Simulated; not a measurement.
# TiH2: a two-dimensional strain map

This session takes TiH2 and sets out to map the energy over biaxial and axial strain.

Computed with an electronic-structure code (DFT PBEsol, scalar-relativistic, plane waves, PAW, unless a step's input says otherwise).

## (1) The system as given

The structure is tetragonal, space group I4/mmm (No. 139). Conventional cell: a = 3.193 Å, b = 3.193 Å, c = 4.267 Å, α = 90.00°, β = 90.00°, γ = 90.00°. Ti (site symmetry 4/mmm) is surrounded by 8 H at 1.92 Å. Around H (site symmetry -4m2) lie 4 Ti at 1.92 Å.

Coordinates:

```xyz
3
Lattice="-1.5965 1.5965 2.1335 1.5965 -1.5965 2.1335 1.5965 1.5965 -2.1335" Properties=species:S:1:pos:R:3 pbc="T T T"
Ti    0.0000    0.0000    0.0000
H     0.0000    1.5965    1.0668
H     1.5965    0.0000    1.0668
```

No relaxation comes first: the listed cell is the starting point.

## (2) The reference cell

Reference values: F = -2506.9044 eV; pressure -5.49 GPa; largest force 0.000 eV/Å; gap on the mesh none (metal). It was computed beforehand with the settings of the runs below.

## (3) Setting up a two-dimensional strain map

The cell is strained by p along both x and y and by q along z, with fractional coordinates fixed.

## (4) p = -0.080, q = -0.080

The input, input.yaml:

```yaml
crystal:
  lattice:
    - [-1.46878, 1.46878, 1.96282]
    - [1.46878, -1.46878, 1.96282]
    - [1.46878, 1.46878, -1.96282]
  atoms:
    - { symbol: Ti, position: [0.0, 0.0, 0.0] }
    - { symbol: H, position: [0.75, 0.25, 0.5] }
    - { symbol: H, position: [0.25, 0.75, 0.5] }
basis:
  ecutwfc: 420
kpoints:
  mp_grid: { grid: [20, 20, 20] }
hamiltonian:
  xc: pbesol
scf:
  occupations: { method: gaussian, width: 0.15 }
output:
  forces: true
  stress: true
  eigenvalues: true
```

Run with:

```bash
$ dft run input.yaml --threads 1 --pin off --max-ram 2560MiB --backend cpu --events-out ev --progress --plain --runs-dir out
```

What it wrote (excerpt; [...] marks lines left out):

```text
Warning: RAYON_NUM_THREADS=1 ignored (pool sized by the plan → 1); use --threads N
[...]
Pseudopotentials: kind: paw
Pseudopotential: Ti, paw, valence charge 12, recommended cutoff 420 eV (normal), Ti.paw
Pseudopotential: H, paw, valence charge 1, recommended cutoff 420 eV (normal), H.paw
Functional definition: PBEsol
[...]
Crystal: 3 atoms, lattice volume = 16.938 Å³
Basis set: ecut = 420 eV, 323 PW (Γ), exchange–correlation on 40×40×40 points (8 copies of the dense FFT grid, shifted against one another)
Bands: 11, of which v1, the nominal top of the filled ones, is band 7 counted from 1 (6 counted from 0)
Symmetry: 16 space group operations
Space group: I4/mmm (ITA 139), of the structure as read, at distance tolerance 2.6e-5 Å
[...]
SCF converged after 6 iterations
Free energy (F): -2506.412294 eV
[...]
E sigma→0 (E₀):  -2506.406309 eV
Entropy (-TS):   -0.011968 eV (-3.989 meV/atom)
Fermi energy:    15.677958 eV
[...]
--- Forces (eV/Å), atoms counted from 1 ---
  atom   1  Ti    -0.00000000     0.00000000     0.00000000
  atom   2  H      0.00000000    -0.00000000     0.00000000
  atom   3  H     -0.00000000    -0.00000000     0.00000000
[...]
--- Stress (GPa, compression-positive) ---
       50.183178       0.000000      -0.000000
        0.000000      50.183178       0.000000
       -0.000000       0.000000      45.153211
  P = ⅓ Tr σ = 48.5065 GPa (485.065 kbar)
--- Band table (eV; the first three rows and the last of 641) ---
  k-point 0: bands = ["-40.8784", "-16.8610", "-16.8610", "-16.8228", "4.0204", "15.2224", "15.2224", "15.5728", "16.7711", "17.4845", "18.0485"]
[...]
```

Run time: 10 s. Hardware: 1 thread of Arm Neoverse V1, shared host; peak memory 0.4 GiB.

## (5) Point p = -0.080, q = 0.000

Edit input.yaml of step 4 so:

```diff
@@ -2,5 +2,5 @@
   lattice:
-    - [-1.46878, 1.46878, 1.96282]
-    - [1.46878, -1.46878, 1.96282]
-    - [1.46878, 1.46878, -1.96282]
+    - [-1.46878, 1.46878, 2.1335]
+    - [1.46878, -1.46878, 2.1335]
+    - [1.46878, 1.46878, -2.1335]
   atoms:
```

Run with:

```bash
$ dft run input.yaml --threads 1 --pin off --max-ram 2560MiB --backend cpu --events-out ev --progress --plain --runs-dir out
```

What it wrote (excerpt; [...] marks lines left out):

```text
Warning: RAYON_NUM_THREADS=1 ignored (pool sized by the plan → 1); use --threads N
[...]
Pseudopotentials: kind: paw
Pseudopotential: Ti, paw, valence charge 12, recommended cutoff 420 eV (normal), Ti.paw
Pseudopotential: H, paw, valence charge 1, recommended cutoff 420 eV (normal), H.paw
Functional definition: PBEsol
[...]
Crystal: 3 atoms, lattice volume = 18.411 Å³
[...]
  atom   2  H     -0.00000000     0.00000000     0.00000000
  atom   3  H      0.00000000     0.00000000    -0.00000000
[...]
--- Stress (GPa, compression-positive) ---
       24.743327      -0.000000       0.000000
       -0.000000      24.743327      -0.000000
        0.000000      -0.000000      26.240285
  P = ⅓ Tr σ = 25.2423 GPa (252.423 kbar)
--- Band table (eV; the first three rows and the last of 641) ---
  k-point 0: bands = ["-42.3871", "-18.4682", "-18.4461", "-18.4461", "3.0109", "13.8702", "14.0302", "14.0302", "15.2284", "16.0601", "16.3306"]
[...]
```

Run time: 9.4 s. Hardware: 1 thread of Arm Neoverse V1, shared host; peak memory 0.41 GiB.

## (6) Point p = -0.080, q = 0.080

Edit input.yaml of step 5 so:

```diff
@@ -2,5 +2,5 @@
   lattice:
-    - [-1.46878, 1.46878, 2.1335]
-    - [1.46878, -1.46878, 2.1335]
-    - [1.46878, 1.46878, -2.1335]
+    - [-1.46878, 1.46878, 2.30418]
+    - [1.46878, -1.46878, 2.30418]
+    - [1.46878, 1.46878, -2.30418]
   atoms:
```

Run with:

```bash
$ dft run input.yaml --threads 1 --pin off --max-ram 2560MiB --backend cpu --events-out ev --progress --plain --runs-dir out
```

What it wrote (excerpt; [...] marks lines left out):

```text
[...]
SCF converged after 6 iterations
Free energy (F): -2506.888149 eV
[...]
E sigma→0 (E₀):  -2506.883411 eV
Entropy (-TS):   -0.009474 eV (-3.158 meV/atom)
Fermi energy:    13.126123 eV
[...]
--- Forces (eV/Å), atoms counted from 1 ---
  atom   1  Ti     0.00000000     0.00000000     0.00000000
  atom   2  H     -0.00000000     0.00000000     0.00000000
  atom   3  H      0.00000000     0.00000000     0.00000000
[...]
--- Stress (GPa, compression-positive) ---
        8.980225       0.000000       0.000000
        0.000000       8.980225       0.000000
        0.000000       0.000000       6.237750
  P = ⅓ Tr σ = 8.0661 GPa (80.661 kbar)
--- Band table (eV; the first three rows and the last of 641) ---
  k-point 0: bands = ["-43.7086", "-19.8942", "-19.8065", "-19.8065", "2.1616", "12.4572", "13.0622", "13.0622", "14.0531", "14.2497", "15.2711"]
[...]
```

It took 10 s on 1 thread of Arm Neoverse V1, shared host; peak memory 0.41 GiB.

## (7) At p = 0.000, q = -0.080

Edit input.yaml of step 6 so:

```diff
@@ -2,5 +2,5 @@
   lattice:
-    - [-1.46878, 1.46878, 2.30418]
-    - [1.46878, -1.46878, 2.30418]
-    - [1.46878, 1.46878, -2.30418]
+    - [-1.5965, 1.5965, 1.96282]
+    - [1.5965, -1.5965, 1.96282]
+    - [1.5965, 1.5965, -1.96282]
   atoms:
```

Run with:

```bash
$ dft run input.yaml --threads 1 --pin off --max-ram 2560MiB --backend cpu --events-out ev --progress --plain --runs-dir out
```

What it wrote (excerpt; [...] marks lines left out):

```text
[...]
SCF converged after 6 iterations
Free energy (F): -2506.893018 eV
[...]
E sigma→0 (E₀):  -2506.889222 eV
Entropy (-TS):   -0.007591 eV (-2.530 meV/atom)
Fermi energy:    13.021520 eV
[...]
--- Forces (eV/Å), atoms counted from 1 ---
  atom   1  Ti    -0.00000000     0.00000000    -0.00000000
  atom   2  H     -0.00000000     0.00000000     0.00000000
  atom   3  H      0.00000000     0.00000000     0.00000000
[...]
--- Stress (GPa, compression-positive) ---
        4.714079       0.000000       0.000000
        0.000000       4.714079       0.000000
        0.000000       0.000000       8.948936
  P = ⅓ Tr σ = 6.1257 GPa (61.257 kbar)
--- Band table (eV; the first three rows and the last of 641) ---
  k-point 0: bands = ["-43.8094", "-19.9524", "-19.9524", "-19.9205", "2.0837", "12.5929", "12.5929", "13.2773", "14.0767", "14.1073", "15.0555"]
[...]
```

Run time: 9.3 s. Hardware: 1 thread of Arm Neoverse V1, shared host; peak memory 0.41 GiB.

## (8) At p = 0.000, q = 0.080

Edit input.yaml of step 7 so:

```diff
@@ -2,5 +2,5 @@
   lattice:
-    - [-1.5965, 1.5965, 1.96282]
-    - [1.5965, -1.5965, 1.96282]
-    - [1.5965, 1.5965, -1.96282]
+    - [-1.5965, 1.5965, 2.30418]
+    - [1.5965, -1.5965, 2.30418]
+    - [1.5965, 1.5965, -2.30418]
   atoms:
```

Run with:

```bash
$ dft run input.yaml --threads 1 --pin off --max-ram 2560MiB --backend cpu --events-out ev --progress --plain --runs-dir out
```

What it wrote (excerpt; [...] marks lines left out):

```text
[...]
SCF converged after 6 iterations
Free energy (F): -2506.796424 eV
[...]
E sigma→0 (E₀):  -2506.785281 eV
Entropy (-TS):   -0.022285 eV (-7.428 meV/atom)
Fermi energy:    10.745896 eV
[...]
--- Forces (eV/Å), atoms counted from 1 ---
  atom   1  Ti    -0.00000000     0.00000000     0.00000000
  atom   2  H      0.00000000     0.00000000     0.00000000
  atom   3  H      0.00000000     0.00000000     0.00000000
[...]
--- Stress (GPa, compression-positive) ---
      -13.806356      -0.000000      -0.000000
       -0.000000     -13.806356      -0.000000
       -0.000000       0.000000     -13.938445
  P = ⅓ Tr σ = -13.8504 GPa (-138.504 kbar)
--- Band table (eV; the first three rows and the last of 641) ---
  k-point 0: bands = ["-46.3470", "-22.5691", "-22.5599", "-22.5599", "0.6643", "10.4370", "10.5308", "10.5308", "11.3335", "12.0381", "12.1835"]
[...]
```

Run time: 11 s. Hardware: 1 thread of Arm Neoverse V1, shared host; peak memory 0.42 GiB.

## (9) p = 0.080, q = -0.080

Edit input.yaml of step 8 so:

```diff
@@ -2,5 +2,5 @@
   lattice:
-    - [-1.5965, 1.5965, 2.30418]
-    - [1.5965, -1.5965, 2.30418]
-    - [1.5965, 1.5965, -2.30418]
+    - [-1.72422, 1.72422, 1.96282]
+    - [1.72422, -1.72422, 1.96282]
+    - [1.72422, 1.72422, -1.96282]
   atoms:
```

Run with:

```bash
$ dft run input.yaml --threads 1 --pin off --max-ram 2560MiB --backend cpu --events-out ev --progress --plain --runs-dir out
```

What it wrote (excerpt; [...] marks lines left out):

```text
[...]
SCF converged after 6 iterations
Free energy (F): -2506.701567 eV
[...]
E sigma→0 (E₀):  -2506.698049 eV
Entropy (-TS):   -0.007036 eV (-2.345 meV/atom)
Fermi energy:    10.850557 eV
[...]
--- Forces (eV/Å), atoms counted from 1 ---
  atom   1  Ti    -0.00000000     0.00000000    -0.00000000
  atom   2  H      0.00000000     0.00000000     0.00000000
  atom   3  H      0.00000000    -0.00000000     0.00000000
[...]
--- Stress (GPa, compression-positive) ---
      -20.142117       0.000000       0.000000
        0.000000     -20.142117       0.000000
        0.000000      -0.000000      -5.073903
  P = ⅓ Tr σ = -15.1194 GPa (-151.194 kbar)
--- Band table (eV; the first three rows and the last of 641) ---
  k-point 0: bands = ["-46.2357", "-22.4457", "-22.4441", "-22.4441", "0.6695", "10.5256", "10.5256", "11.3509", "11.4666", "12.0055", "12.4667"]
[...]
```

Wall time 10 s (1 thread of Arm Neoverse V1, shared host); peak memory 0.44 GiB.

## (10) p = 0.080, q = 0.000

Edit input.yaml of step 9 so:

```diff
@@ -2,5 +2,5 @@
   lattice:
-    - [-1.72422, 1.72422, 1.96282]
-    - [1.72422, -1.72422, 1.96282]
-    - [1.72422, 1.72422, -1.96282]
+    - [-1.72422, 1.72422, 2.1335]
+    - [1.72422, -1.72422, 2.1335]
+    - [1.72422, 1.72422, -2.1335]
   atoms:
@@ -21 +21,5 @@
   eigenvalues: true
+  write_density: true
+  write_potential: true
+  elf: true
+  volumetric_format: npy
```

Run with:

```bash
$ dft run input.yaml --threads 1 --pin off --max-ram 2560MiB --backend cpu --events-out ev --progress --plain --runs-dir out
```

What it wrote:

```text
[... 30 lines left out ...]
SCF 1 converged in 6 iterations: F = -2506.562597 eV  dr2 = 1.48e-8
SCF converged after 6 iterations
Free energy (F): -2506.562597 eV
Harris-Foulkes:  -2506.562597 eV  (|F-HF|=9.97e-9)
Internal energy: -2506.551434 eV  (E = F + TS)
E sigma→0 (E₀):  -2506.557015 eV
Entropy (-TS):   -0.011163 eV (-3.721 meV/atom)
Fermi energy:    9.769030 eV
--- Per-component energies (eV) ---
  E_band       = -202.937425
  E_kinetic    = 295.862584
  E_local      = -965.278485  (includes V_loc(G=0)·N_el)
  E_nonlocal   = 11.687779
  E_hartree    = 384.776817
  E_xc         = -113.885883
  E_vxc        = -143.931483  (∫ρ·V_xc dr)
  E_paw        = -1022.924608  (= ΣΔE_a)
  E_vpaw       = -170.824942  (= ΣTr[D̂ρ^β])
  E_aug_tail   = -0.002089  (compensation charges beyond the density's cutoff)
  E_ewald      = -1096.926932
  E_core_change = 0.139384  (= ΣΔE_core)
  E_smearing   = -0.011163  (= −TS)
  E_closure    = 0.000000  (closes the sum)
  Σ components = -2506.562597   (vs F -2506.562597, Δ=0.00e0)
--- Forces (eV/Å), atoms counted from 1 ---
  atom   1  Ti    -0.00000000     0.00000000     0.00000000
  atom   2  H      0.00000000    -0.00000000     0.00000000
  atom   3  H      0.00000000     0.00000000     0.00000000
  max |Σ_I F_I| component: 4.34e-19 eV/Å
--- Stress (GPa, compression-positive) ---
      -22.826770       0.000000       0.000000
        0.000000     -22.826770       0.000000
        0.000000       0.000000     -16.109500
  P = ⅓ Tr σ = -20.5877 GPa (-205.877 kbar)
--- Band table (eV; the first three rows and the last of 641) ---
  k-point 0: bands = ["-47.4610", "-23.6992", "-23.6992", "-23.6926", "0.0668", "9.4311", "9.4311", "9.9399", "10.4491", "10.5685", "11.2252"]
  k-point 1: bands = ["-47.4602", "-23.7048", "-23.7001", "-23.6948", "0.1323", "8.9496", "9.4717", "9.9616", "10.5414", "10.9705", "11.2062"]
  k-point 2: bands = ["-47.4577", "-23.7212", "-23.7027", "-23.7008", "0.3271", "8.2190", "9.5929", "10.0269", "10.4350", "11.1759", "11.8185"]
  k-point 640: bands = ["-47.4147", "-23.9055", "-23.8083", "-23.8083", "3.9327", "5.9423", "7.4126", "11.7021", "11.7158", "11.7158", "15.3470"]
```

It took 14 s on 1 thread of Arm Neoverse V1, shared host; peak memory 0.43 GiB.

The maps below are laid out on this run's own conventional cell (a, b, c = 3.448, 3.448, 4.267 Å).

Density in a lattice plane of the grid's cell (edges 3.45 and 4.27 Å, at 0.000 of the third edge), which holds Ti and H.

Ten even steps from '0' (0.08 e/Å³) to '9' (10.13 e/Å³):
```
98641000000000001468
65421000000000001245
22100000000000000012
00000000001000000000
00000000011100000000
00000000001000000000
00000000000000000000
00000000000000000000
00000000000000000000
00000000000000000000
00000000000000000000
00000000000000000000
00000000000000000000
00000000001000000000
00000000011100000000
00000000001000000000
22100000000000000012
65421000000000001245
98641000000000001468
99742000000000002479
```
Columns run along the first of these edges and rows up along the second, over one cell in 20 and 20 even steps from the bottom left corner. Atoms in the plane (fractional): Ti at (0.00, 0.00), H at (0.50, 0.75), H at (0.50, 0.25).

ELF in the same plane.

Ten even steps from '0' (0.00) to '9' (1.00):
```
12454201234321024542
55653112577752113565
55532125899985212355
33211258999998521123
11111369999999631111
01112479999999742111
11123468999998643211
22223345677765433222
22222233344433322222
22222222222222222222
22222233344433322222
22223345677765433222
11123468999998643211
01112479999999742111
11111369999999631111
33211258999998521123
55532125899985212355
55653112577752113565
12454201234321024542
00354200122210024530
```
Columns run along the first of these edges and rows up along the second, over one cell in 20 and 20 even steps from the bottom left corner. Atoms in the plane (fractional): Ti at (0.00, 0.00), H at (0.50, 0.75), H at (0.50, 0.25).

Both are smooth fields of the valence electrons: close to the nuclei they are not physical.

Outside the cores ELF peaks at 1.00 at H.

## (11) At p = 0.080, q = 0.080

Edit input.yaml of step 10 so:

```diff
@@ -2,5 +2,5 @@
   lattice:
-    - [-1.72422, 1.72422, 2.1335]
-    - [1.72422, -1.72422, 2.1335]
-    - [1.72422, 1.72422, -2.1335]
+    - [-1.72422, 1.72422, 2.30418]
+    - [1.72422, -1.72422, 2.30418]
+    - [1.72422, 1.72422, -2.30418]
   atoms:
```

Run with:

```bash
$ dft run input.yaml --threads 1 --pin off --max-ram 2560MiB --backend cpu --events-out ev --progress --plain --runs-dir out
```

What it wrote:

```text
[... 30 lines left out ...]
SCF 1 converged in 6 iterations: F = -2506.311384 eV  dr2 = 2.38e-8
SCF converged after 6 iterations
Free energy (F): -2506.311384 eV
Harris-Foulkes:  -2506.311384 eV  (|F-HF|=1.76e-8)
Internal energy: -2506.289269 eV  (E = F + TS)
E sigma→0 (E₀):  -2506.300326 eV
Entropy (-TS):   -0.022115 eV (-7.372 meV/atom)
Fermi energy:    8.832321 eV
--- Per-component energies (eV) ---
  E_band       = -215.874931
  E_kinetic    = 293.672968
  E_local      = -1007.517561  (includes V_loc(G=0)·N_el)
  E_nonlocal   = 11.895725
  E_hartree    = 399.716523
  E_xc         = -112.945369
  E_vxc        = -142.679528  (∫ρ·V_xc dr)
  E_paw        = -1022.837628  (= ΣΔE_a)
  E_vpaw       = -170.671717  (= ΣTr[D̂ρ^β])
  E_aug_tail   = -0.002109  (compensation charges beyond the density's cutoff)
  E_ewald      = -1068.411202
  E_core_change = 0.139384  (= ΣΔE_core)
  E_smearing   = -0.022115  (= −TS)
  E_closure    = -0.000000  (closes the sum)
  Σ components = -2506.311384   (vs F -2506.311384, Δ=0.00e0)
--- Forces (eV/Å), atoms counted from 1 ---
  atom   1  Ti    -0.00000000     0.00000000     0.00000000
  atom   2  H     -0.00000000    -0.00000000     0.00000000
  atom   3  H      0.00000000    -0.00000000     0.00000000
  max |Σ_I F_I| component: 6.51e-19 eV/Å
--- Stress (GPa, compression-positive) ---
      -24.660793       0.000000       0.000000
        0.000000     -24.660793       0.000000
        0.000000       0.000000     -22.851589
  P = ⅓ Tr σ = -24.0577 GPa (-240.577 kbar)
--- Band table (eV; the first three rows and the last of 641) ---
  k-point 0: bands = ["-48.5080", "-24.7646", "-24.7646", "-24.7571", "-0.4443", "8.5592", "8.5592", "8.7705", "9.2568", "9.7647", "10.0523"]
  k-point 1: bands = ["-48.5074", "-24.7687", "-24.7657", "-24.7586", "-0.3798", "8.0053", "8.5919", "8.7953", "9.7351", "9.8444", "10.0465"]
  k-point 2: bands = ["-48.5057", "-24.7808", "-24.7688", "-24.7631", "-0.1881", "7.2569", "8.6895", "8.8698", "9.6206", "10.0537", "10.6890"]
  k-point 640: bands = ["-48.4791", "-24.9216", "-24.8332", "-24.8332", "3.6751", "4.3940", "6.6114", "10.5494", "10.5668", "10.5668", "14.5146"]
```

Run time: 14 s. Hardware: 1 thread of Arm Neoverse V1, shared host; peak memory 0.44 GiB.

The maps below are laid out on this run's own conventional cell (a, b, c = 3.448, 3.448, 4.608 Å).

Density in a lattice plane of the grid's cell (edges 3.45 and 4.61 Å, at 0.000 of the third edge), which holds Ti and H.

Ten even steps from ' ' (0.06 e/Å³) to '@' (10.13 e/Å³):
```
@@%%**--                      --**%%
++++--..                      ..--++
::....                          ....
                  ..                
                ......              
                  ..                
                                    
                                    
                                    
                                    
                                    
                                    
                                    
                  ..                
                ......              
                  ..                
::....                          ....
++++--..                      ..--++
@@%%**--                      --**%%
@@@@##--..                  ..--##@@
```
Columns run along the first of these edges and rows up along the second, over one cell in 18 and 20 even steps from the bottom left corner. Atoms in the plane (fractional): Ti at (0.00, 0.00), H at (0.50, 0.75), H at (0.50, 0.25).

ELF in the same plane.

Values, 12 rows by 8 columns:
```
0.48 0.62 0.19 0.31 0.64 0.30 0.19 0.62
0.52 0.29 0.16 0.84 0.99 0.85 0.17 0.29
0.09 0.10 0.46 0.97 1.00 0.97 0.46 0.10
0.16 0.21 0.51 0.91 0.99 0.92 0.51 0.21
0.23 0.25 0.33 0.52 0.64 0.52 0.33 0.25
0.25 0.24 0.24 0.24 0.24 0.24 0.24 0.24
0.23 0.25 0.33 0.52 0.64 0.52 0.33 0.25
0.16 0.21 0.51 0.92 0.99 0.91 0.51 0.21
0.09 0.10 0.46 0.97 1.00 0.97 0.46 0.10
0.52 0.29 0.17 0.85 0.99 0.84 0.16 0.29
0.48 0.62 0.19 0.30 0.64 0.31 0.19 0.62
0.00 0.51 0.29 0.11 0.24 0.11 0.29 0.51
```
Columns run along the first of these edges and rows up along the second, over one cell in 8 and 12 even steps from the bottom left corner. Atoms in the plane (fractional): Ti at (0.00, 0.00), H at (0.50, 0.75), H at (0.50, 0.25).

Both are smooth fields of the valence electrons: close to the nuclei they are not physical.

Maxima of ELF outside the ion cores: 1.00 at H.

## (12) p = -0.080, q = -0.040

Edit input.yaml of step 11 so:

```diff
@@ -2,5 +2,5 @@
   lattice:
-    - [-1.72422, 1.72422, 2.30418]
-    - [1.72422, -1.72422, 2.30418]
-    - [1.72422, 1.72422, -2.30418]
+    - [-1.46878, 1.46878, 2.04816]
+    - [1.46878, -1.46878, 2.04816]
+    - [1.46878, 1.46878, -2.04816]
   atoms:
@@ -21,5 +21 @@
   eigenvalues: true
-  write_density: true
-  write_potential: true
-  elf: true
-  volumetric_format: npy
```

Run with:

```bash
$ dft run input.yaml --threads 1 --pin off --max-ram 2560MiB --backend cpu --events-out ev --progress --plain --runs-dir out
```

What it wrote (excerpt; [...] marks lines left out):

```text
[...]
SCF converged after 6 iterations
Free energy (F): -2506.596161 eV
[...]
E sigma→0 (E₀):  -2506.587716 eV
Entropy (-TS):   -0.016889 eV (-5.630 meV/atom)
Fermi energy:    14.954822 eV
[...]
--- Forces (eV/Å), atoms counted from 1 ---
  atom   1  Ti    -0.00000000     0.00000000     0.00000000
  atom   2  H     -0.00000000     0.00000000     0.00000000
  atom   3  H     -0.00000000    -0.00000000     0.00000000
[...]
--- Stress (GPa, compression-positive) ---
       36.445228       0.000000      -0.000000
        0.000000      36.445228      -0.000000
       -0.000000       0.000000      35.235636
  P = ⅓ Tr σ = 36.0420 GPa (360.420 kbar)
--- Band table (eV; the first three rows and the last of 641) ---
  k-point 0: bands = ["-41.6587", "-17.6859", "-17.6859", "-17.6749", "3.4936", "14.5931", "14.5931", "14.6784", "15.9448", "16.8942", "17.0363"]
[...]
```

Wall time 7 s (1 thread of Arm Neoverse V1, shared host); peak memory 0.4 GiB.

(Continued in part 2 of 3.)
